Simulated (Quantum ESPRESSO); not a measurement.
# Pb (Fm-3m) in Quantum ESPRESSO: notebook

Runs on Pb. Level: BP86. Tasks: single point, equation of state.

Program: Quantum ESPRESSO 7.5. These are calculated values, not measurements. Logs are shortened: lines on timing, memory, paths and dates and some standing lists are left out, and cuts for length are marked.

## (1) The structure

The structure is cubic, space group Fm-3m (No. 225). The conventional cell has a = 4.950 Å, b = 4.950 Å, c = 4.950 Å, α = 90.00°, β = 90.00°, γ = 90.00°. Pb (site symmetry m-3m) has 12 Pb at 3.50 Å as nearest neighbours.

## (2) Single point, BP86, 28.50 Å³/atom

File pw.in:

```
&CONTROL
  calculation = 'scf'
  prefix = 'pwscf'
  outdir = './tmp'
  pseudo_dir = './pseudo'
  tprnfor = .true.
  tstress = .true.
  disk_io = 'nowf'
/
&SYSTEM
  ibrav = 0
  nat = 1
  ntyp = 1
  ecutwfc = 56
  nbnd = 13
  input_dft = 'bp'
  occupations = 'smearing'
  smearing = 'fd'
  degauss = 0.00367493
/
&ELECTRONS
  conv_thr = 2d-10
  electron_maxstep = 120
  mixing_beta = 0.5
/
ATOMIC_SPECIES
Pb   207.2000 Pb.upf
CELL_PARAMETERS angstrom
   0.0000000000    2.4244952108    2.4244952108
   2.4244952108    0.0000000000    2.4244952108
   2.4244952108    2.4244952108    0.0000000000
ATOMIC_POSITIONS crystal
Pb     0.0000000000    0.0000000000    0.0000000000
K_POINTS automatic
9 9 9 0 0 0
```

Potentials or basis: PseudoDojo 0.4.1 SR PBE standard.

The run is started by

```sh
$ OMP_NUM_THREADS=1 pw.x -in pw.in > pw.out
```

pw.out:

```text
This program is part of the open-source Quantum ESPRESSO suite
     for quantum simulation of materials; please cite
         "P. Giannozzi et al., J. Phys.:Condens. Matter 21 395502 (2009);
         "P. Giannozzi et al., J. Phys.:Condens. Matter 29 465901 (2017);
         "P. Giannozzi et al., J. Chem. Phys. 152 154105 (2020);
     in publications or presentations arising from this work. More details at

     IMPORTANT: XC functional enforced from input :
     Exchange-correlation= BP
                           (   1   1   1   1   0   0   0)
     Any further DFT definition will be discarded
     Please, verify this is what you really want

     Message from routine setup:
     using ibrav=0 with symmetry is DISCOURAGED, use correct ibrav instead

     G-vector sticks info
     --------------------
     sticks:   dense  smooth     PW     G-vecs:    dense   smooth      PW
     Sum         649     649    199                10969    10969    1917

     Using Slab Decomposition

     bravais-lattice index     =            0
     lattice parameter (alat)  =       6.4794  a.u.
     unit-cell volume          =     192.3493 (a.u.)^3
     number of atoms/cell      =            1
     number of atomic types    =            1
     number of electrons       =        14.00
     number of Kohn-Sham states=           13
     kinetic-energy cutoff     =      56.0000  Ry
     charge density cutoff     =     224.0000  Ry
     scf convergence threshold =      2.0E-10
     mixing beta               =       0.5000
     number of iterations used =            8  plain     mixing
     Exchange-correlation= BP
                           (   1   1   1   1   0   0   0)

     celldm(1)=   6.479406  celldm(2)=   0.000000  celldm(3)=   0.000000
     celldm(4)=   0.000000  celldm(5)=   0.000000  celldm(6)=   0.000000

     crystal axes: (cart. coord. in units of alat)
               a(1) = (   0.000000   0.707107   0.707107 )
               a(2) = (   0.707107   0.000000   0.707107 )
               a(3) = (   0.707107   0.707107   0.000000 )

     reciprocal axes: (cart. coord. in units 2 pi/alat)
               b(1) = ( -0.707107  0.707107  0.707107 )
               b(2) = (  0.707107 -0.707107  0.707107 )
               b(3) = (  0.707107  0.707107 -0.707107 )

     PseudoPot. # 1 for Pb read from file:
     Pb.upf
     Pseudo is Norm-conserving + core correction, Zval = 14.0
     Generated using ONCVPSP code by D. R. Hamann
     Using radial grid of 1678 points,  6 beta functions with:
                l(1) =   0
                l(2) =   0
                l(3) =   1
                l(4) =   1
                l(5) =   2
                l(6) =   2

     atomic species   valence    mass     pseudopotential
     Pb               14.00   207.20000     Pb( 1.00)

     48 Sym. Ops., with inversion, found

   Cartesian axes

     site n.     atom                  positions (alat units)
         1        Pb     tau(   1) = (   0.0000000   0.0000000   0.0000000  )

     number of k points=    35  Fermi-Dirac smearing, width (Ry)=  0.0037
                       cart. coord. in units 2pi/alat
        k(    1) = (   0.0000000   0.0000000   0.0000000), wk =   0.0027435
        k(    2) = (   0.0785674   0.0785674  -0.0785674), wk =   0.0219479
        k(    3) = (   0.1571348   0.1571348  -0.1571348), wk =   0.0219479
        k(    4) = (   0.2357023   0.2357023  -0.2357023), wk =   0.0219479
        k(    5) = (   0.3142697   0.3142697  -0.3142697), wk =   0.0219479
        k(    6) = (   0.1571348   0.0000000  -0.0000000), wk =   0.0164609
[... 27 lines left out ...]
        k(   34) = (  -0.0000000  -0.4714045   0.6285394), wk =   0.0658436
        k(   35) = (  -0.0785674  -0.3928371   0.7071068), wk =   0.0658436

     Dense  grid:    10969 G-vectors     FFT dimensions: (  32,  32,  32)

     Initial potential from superposition of free atoms

     starting charge      13.9979, renormalised to      14.0000
     Starting wfcs are    9 randomized atomic wfcs +    4 random wfcs

     Self-consistent Calculation

     iteration #  1     ecut=    56.00 Ry     beta= 0.50
     Davidson diagonalization with overlap
     ethr =  1.00E-02,  avg # of iterations =  4.8

     Threshold (ethr) on eigenvalues was too large:
     Diagonalizing with lowered threshold

     Davidson diagonalization with overlap
     ethr =  1.88E-05,  avg # of iterations =  7.6

     total energy              =    -140.95602075 Ry
     estimated scf accuracy    <       0.00280660 Ry

     iteration #  2     ecut=    56.00 Ry     beta= 0.50
     Davidson diagonalization with overlap
     ethr =  2.00E-05,  avg # of iterations =  2.0

     total energy              =    -140.95644182 Ry
     estimated scf accuracy    <       0.00011088 Ry

     iteration #  3     ecut=    56.00 Ry     beta= 0.50
     Davidson diagonalization with overlap
     ethr =  7.92E-07,  avg # of iterations =  3.8

     total energy              =    -140.95646163 Ry
     estimated scf accuracy    <       0.00001378 Ry
[... 19 lines left out ...]
     total energy              =    -140.95646235 Ry
     estimated scf accuracy    <          4.3E-09 Ry

     iteration #  7     ecut=    56.00 Ry     beta= 0.50
     Davidson diagonalization with overlap
     ethr =  3.04E-11,  avg # of iterations =  1.0

     total energy              =    -140.95646235 Ry
     estimated scf accuracy    <          2.8E-10 Ry

     iteration #  8     ecut=    56.00 Ry     beta= 0.50
     Davidson diagonalization with overlap
     ethr =  1.98E-12,  avg # of iterations =  2.0

     End of self-consistent calculation

          k = 0.0000 0.0000 0.0000 (  1363 PWs)   bands (ev):

    -4.8475  -4.8475  -4.8475  -4.6783  -4.6783   0.0875  20.1449  20.1449
    20.1449  22.5925  24.6023  25.3177  25.3177

          k = 0.0786 0.0786-0.0786 (  1372 PWs)   bands (ev):

    -4.8489  -4.8279  -4.8279  -4.6786  -4.6786   0.3401  17.6834  19.8399
    19.8399  22.1889  25.4485  25.8689  25.8690

          k = 0.1571 0.1571-0.1571 (  1369 PWs)   bands (ev):

    -4.8576  -4.8045  -4.8045  -4.6520  -4.6520   1.0997  14.0343  19.1990
    19.1990  21.8636  24.8330  25.5100  25.5100

          k = 0.2357 0.2357-0.2357 (  1362 PWs)   bands (ev):

    -4.8750  -4.8161  -4.8161  -4.5817  -4.5817   2.3308  10.7306  18.5901
    18.5901  21.7744  23.4915  24.5310  24.5310
[... 123 lines left out ...]
    -4.9452  -4.8431  -4.6674  -4.5778  -4.5443   3.3684  11.7772  14.0579
    15.2868  20.6278  21.4485  27.2612  31.2794

          k =-0.1571-0.4714 0.6285 (  1365 PWs)   bands (ev):

    -4.9102  -4.8290  -4.6832  -4.5902  -4.5180   4.6048  10.1468  12.7726
    14.5771  20.9384  23.7470  26.1279  30.6117

          k =-0.0786-0.3928 0.5500 (  1363 PWs)   bands (ev):

    -4.8805  -4.7763  -4.6941  -4.6462  -4.5262   5.0914   9.6296  11.9200
    14.8714  21.3302  25.2469  27.0453  27.7291

          k = 0.0000-0.3143 0.4714 (  1356 PWs)   bands (ev):

    -4.8468  -4.8117  -4.7145  -4.6022  -4.5820   4.1458  10.7240  12.1367
    15.8515  21.9520  24.7216  25.1893  29.6484

          k =-0.0786-0.5500 0.7071 (  1364 PWs)   bands (ev):

    -4.9811  -4.8985  -4.5875  -4.5383  -4.4899   5.2022   9.7033  13.2769
    13.6363  20.0005  21.0002  29.1184  31.4279

          k =-0.0000-0.4714 0.6285 (  1365 PWs)   bands (ev):

    -4.9272  -4.8421  -4.6346  -4.5996  -4.4915   5.6092   9.8394  11.4478
    13.8773  20.7108  23.5489  28.0114  28.4806

          k =-0.0786-0.3928 0.7071 (  1366 PWs)   bands (ev):

    -4.8423  -4.8252  -4.7282  -4.6167  -4.4907   5.4680  10.3759  11.3572
    13.1148  23.1429  24.2394  25.3181  27.4361

     the Fermi energy is    12.1383 ev

!    total energy              =    -140.95646235 Ry
     estimated scf accuracy    <          1.4E-11 Ry
     smearing contrib. (-TS)   =      -0.00023618 Ry
     internal energy E=F+TS    =    -140.95622617 Ry

     The total energy is F=E-TS. E is the sum of the following terms:
     one-electron contribution =     -26.81707811 Ry
     hartree contribution      =      24.13929548 Ry
     xc contribution           =     -40.20935164 Ry
     ewald contribution        =     -98.06909190 Ry

     convergence has been achieved in   8 iterations

     Forces acting on atoms (cartesian axes, Ry/au):

     atom    1 type  1   force =     0.00000000    0.00000000    0.00000000

     Total force =     0.000000     Total SCF correction =     0.000000

     Computing stress (Cartesian axis) and pressure

          total   stress  (Ry/bohr**3)                   (kbar)     P=       63.78
   0.00043359  -0.00000000  -0.00000000           63.78       -0.00       -0.00
  -0.00000000   0.00043359   0.00000000           -0.00       63.78        0.00
   0.00000000  -0.00000000   0.00043359            0.00       -0.00       63.78

=------------------------------------------------------------------------------=
   JOB DONE.
=------------------------------------------------------------------------------=
```

Run time: 6.1 s. Hardware: 1 thread of AMD EPYC 7B13 (Zen 3), shared host; peak memory 0.05 GiB.

Results:

| Property | Result |
| --- | --- |
| Free energy | -1917.8104 eV |
| Pressure | 6.4 GPa |
| Band gap on the k mesh | none (metal or under the smearing width) |

Caveat: the potentials were made for another functional, which shifts forces and pressure.

## (3) Single point, BP86, 29.11 Å³/atom

Edit pw.in of step 2 so:

```diff
@@ -28,5 +28,5 @@
 CELL_PARAMETERS angstrom
-   0.0000000000    2.4244952108    2.4244952108
-   2.4244952108    0.0000000000    2.4244952108
-   2.4244952108    2.4244952108    0.0000000000
+   0.0000000000    2.4415696833    2.4415696833
+   2.4415696833    0.0000000000    2.4415696833
+   2.4415696833    2.4415696833    0.0000000000
 ATOMIC_POSITIONS crystal
```

Potentials or basis: PseudoDojo 0.4.1 SR PBE standard.

The run is started by

```sh
$ OMP_NUM_THREADS=1 pw.x -in pw.in > pw.out
```

Wall time 5.9 s (1 thread of AMD EPYC 7B13 (Zen 3), shared host); peak memory 0.05 GiB.

It converged, with:

| Property | Result |
| --- | --- |
| Free energy | -1917.8318 eV |
| Pressure | 5.0 GPa |
| Band gap on the k mesh | none (metal or under the smearing width) |

Caveat: the potentials were made for another functional, which shifts forces and pressure.

## (4) Single point, BP86, 29.72 Å³/atom

Edit pw.in of step 3 so:

```diff
@@ -28,5 +28,5 @@
 CELL_PARAMETERS angstrom
-   0.0000000000    2.4415696833    2.4415696833
-   2.4415696833    0.0000000000    2.4415696833
-   2.4415696833    2.4415696833    0.0000000000
+   0.0000000000    2.4584086270    2.4584086270
+   2.4584086270    0.0000000000    2.4584086270
+   2.4584086270    2.4584086270    0.0000000000
 ATOMIC_POSITIONS crystal
```

The run is started by

```sh
$ OMP_NUM_THREADS=1 pw.x -in pw.in > pw.out
```

Wall time 5.9 s (1 thread of AMD EPYC 7B13 (Zen 3), shared host); peak memory 0.05 GiB.

The run converged. Its results:

- Free energy: -1917.8484 eV
- Pressure: 3.7 GPa
- Band gap on the k mesh: none (metal or under the smearing width)

Caveat: the potentials were made for another functional, which shifts forces and pressure.

## (5) Single point, BP86, 30.32 Å³/atom

Edit pw.in of step 4 so:

```diff
@@ -28,5 +28,5 @@
 CELL_PARAMETERS angstrom
-   0.0000000000    2.4584086270    2.4584086270
-   2.4584086270    0.0000000000    2.4584086270
-   2.4584086270    2.4584086270    0.0000000000
+   0.0000000000    2.4750200000    2.4750200000
+   2.4750200000    0.0000000000    2.4750200000
+   2.4750200000    2.4750200000    0.0000000000
 ATOMIC_POSITIONS crystal
```

The run is started by

```sh
$ OMP_NUM_THREADS=1 pw.x -in pw.in > pw.out
```

It took 6.1 s on 1 thread of AMD EPYC 7B13 (Zen 3), shared host; peak memory 0.05 GiB.

The run converged. Its results:

```yaml
Free_energy: -1917.8603 eV
Pressure: 2.6 GPa
Band_gap_on_the_k_mesh: none (metal or under the smearing width)
```

Caveat: the potentials were made for another functional, which shifts forces and pressure.

## (6) Single point, BP86, 30.93 Å³/atom

Edit pw.in of step 5 so:

```diff
@@ -28,5 +28,5 @@
 CELL_PARAMETERS angstrom
-   0.0000000000    2.4750200000    2.4750200000
-   2.4750200000    0.0000000000    2.4750200000
-   2.4750200000    2.4750200000    0.0000000000
+   0.0000000000    2.4914113386    2.4914113386
+   2.4914113386    0.0000000000    2.4914113386
+   2.4914113386    2.4914113386    0.0000000000
 ATOMIC_POSITIONS crystal
```

Potentials or basis: PseudoDojo 0.4.1 SR PBE standard.

The run is started by

```sh
$ OMP_NUM_THREADS=1 pw.x -in pw.in > pw.out
```

It took 5.8 s on 1 thread of AMD EPYC 7B13 (Zen 3), shared host; peak memory 0.05 GiB.

Results (log left out):

| Item | Value |
| --- | --- |
| Free energy | -1917.8683 eV |
| Pressure | 1.6 GPa |
| Band gap on the k mesh | none (metal or under the smearing width) |

Caveat: the potentials were made for another functional, which shifts forces and pressure.

## (7) Single point, BP86, 31.54 Å³/atom

Edit pw.in of step 6 so:

```diff
@@ -28,5 +28,5 @@
 CELL_PARAMETERS angstrom
-   0.0000000000    2.4914113386    2.4914113386
-   2.4914113386    0.0000000000    2.4914113386
-   2.4914113386    2.4914113386    0.0000000000
+   0.0000000000    2.5075897876    2.5075897876
+   2.5075897876    0.0000000000    2.5075897876
+   2.5075897876    2.5075897876    0.0000000000
 ATOMIC_POSITIONS crystal
```

The run is started by

```sh
$ OMP_NUM_THREADS=1 pw.x -in pw.in > pw.out
```

Run time: 5.8 s. Hardware: 1 thread of AMD EPYC 7B13 (Zen 3), shared host; peak memory 0.05 GiB.

The run converged. Its results:

```
Free energy            : -1917.8728 eV
Pressure               : 0.7 GPa
Band gap on the k mesh : none (metal or under the smearing width)
```

Caveat: the potentials were made for another functional, which shifts forces and pressure.

## (8) Single point, BP86, 32.14 Å³/atom

Edit pw.in of step 7 so:

```diff
@@ -28,5 +28,5 @@
 CELL_PARAMETERS angstrom
-   0.0000000000    2.5075897876    2.5075897876
-   2.5075897876    0.0000000000    2.5075897876
-   2.5075897876    2.5075897876    0.0000000000
+   0.0000000000    2.5235621278    2.5235621278
+   2.5235621278    0.0000000000    2.5235621278
+   2.5235621278    2.5235621278    0.0000000000
 ATOMIC_POSITIONS crystal
```

The run is started by

```sh
$ OMP_NUM_THREADS=1 pw.x -in pw.in > pw.out
```

Run time: 6.5 s. Hardware: 1 thread of AMD EPYC 7B13 (Zen 3), shared host; peak memory 0.05 GiB.

It converged, with:

```
Free energy            : -1917.8744 eV
Pressure               : 0.0 GPa
Band gap on the k mesh : none (metal or under the smearing width)
```

Caveat: the potentials were made for another functional, which shifts forces and pressure.

## (9) Equation of state, BP86

Potentials or basis: PseudoDojo 0.4.1 SR PBE standard.

This step only gathers the single runs of the series.

What came out:

* Equilibrium volume: 32.16 Å³/atom (rough: see the caveat)
* Bulk modulus: 38 GPa (rough)

Energy against volume, from the lowest point:
| volume (Å³/atom) | energy (meV/atom) |
| --- | --- |
| 28.503 | 63.98 |
| 29.110 | 42.54 |
| 29.716 | 25.99 |
| 30.323 | 14.01 |
| 30.929 | 6.06 |
| 31.535 | 1.51 |
| 32.142 | 0.00 |

Caveat: the potentials were made for another functional, which shifts forces and pressure; the minimum lies near or beyond the end of the volumes run. Spin-orbit coupling is left out, which matters for the levels of Pb.
